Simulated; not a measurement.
## Cu on a W site in WO3

The calculation used DFT PBE, scalar-relativistic, plane waves, PAW. (420 eV cutoff, 4×4×4 k-mesh, Gaussian smearing of 0.01 eV, collinear spin)

Host crystal, relaxed:

```
CELL_PARAMETERS angstrom
3.82613 0.00000 0.00000
0.00000 3.82613 0.00000
0.00000 0.00000 3.82613
ATOMIC_POSITIONS crystal
W 0.00000 0.00000 0.00000
O 0.00000 0.00000 0.50000
O 0.00000 0.50000 0.00000
O 0.50000 0.00000 0.00000
```

Supercell of 32 atoms, rows in host cell vectors: 0 0 -2; 2 0 -1; 0 -2 -1. Atoms relax at the host's cell, keeping the symmetry that the supercell leaves at the site. The cell is small, so energies carry finite-size errors of tenths of an eV. The host's Kohn–Sham gap is 0.63 eV. Atoms are taken from and returned to the elements' standard states.

Spin-orbit coupling is left out, which matters for the bands and energies of heavy elements.

Defect: Cu on a W site set at (0.000, 0.000, 0.000) of the host cell. Before relaxation its nearest neighbours are 6 O at 1.91 Å.

| charge | E_f at the valence band top (eV) | moment (μB) | largest move (Å) | atoms near the site |
| --- | --- | --- | --- | --- |
| 0 | 11.41 | 5.00 | 0.13 | 4 O at 1.92 Å, 2 O at 1.95 Å |

Run times: 5 of the runs behind this took 3.5 s to 14 min of wall time each (median 24 s), on 1 to 4 threads of Arm Neoverse N1 (where recorded). Of these: PBE single point, 24 s on 4 threads; PBE relaxation, 14 min on 4 threads. The times give a sense of scale, and aren't a controlled comparison. Some machines were shared with other jobs. The program was a development build.
